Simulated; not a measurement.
**AlPt: levels along high-symmetry lines**

```yaml
crystal:
  lattice:
    - [3.09155, 0.00000, 0.00000]
    - [0.00000, 3.09155, 0.00000]
    - [0.00000, 0.00000, 3.09155]
  atoms:
    - { symbol: Al, position: [0.00000, 0.00000, 0.00000] }
    - { symbol: Pt, position: [0.50000, 0.50000, 0.50000] }
```

Atom numbers follow the list: Al1, Pt2.

The cell is the one relaxed in the Materials Project (mp-10903), not relaxed further here; entries there can be hypothetical.

Spin polarisation is left out, and whether a magnetic state lies lower isn't shown here.

Spin–orbit coupling is left out, though it moves levels of the heavy atoms by tenths of an eV or more.

The calculation used an electronic-structure code, DFT, r2SCAN, all-electron LAPW, scalar-relativistic.

Sampling and basis: a Γ-centred 11×11×11 k mesh, Fermi–Dirac smearing of 0.03 eV, basis error target 1 meV/atom, no spin polarisation.

Points in fractions of the reciprocal vectors of this cell: Γ (0, 0, 0), X (0, 0.5, 0), M (0.5, 0.5, 0), R (0.5, 0.5, 0.5). The path joins them by straight lines in the order Γ–X–M–Γ–R–X–R–M; legs that retrace an earlier one aren't tabulated. Energies are in eV from the Fermi level.

Problem. Is there a gap?

Solution. none: with an odd electron count and no spin polarisation the bands can't all be full, a metal in this set-up (spin order or a larger cell could open a gap).

Problem. List the levels between -14 and 6 eV at the symmetry points.

Solution. 
Γ: -12.18, -5.90 (×2), -2.81 (×3), 4.13 (×3)
X: -8.58, -7.35, -5.27, -4.29 (×2), -2.61, -1.02
M: -8.00, -5.83, -3.94 (×2), -3.34 (×2), -1.55, 1.01, 3.75
R: -6.81 (×3), -1.47 (×2), 1.10, 1.85 (×3), 5.14

The run behind this (2 atoms in its input) needed 29 s on one thread (processor not recorded). The program was a development build.
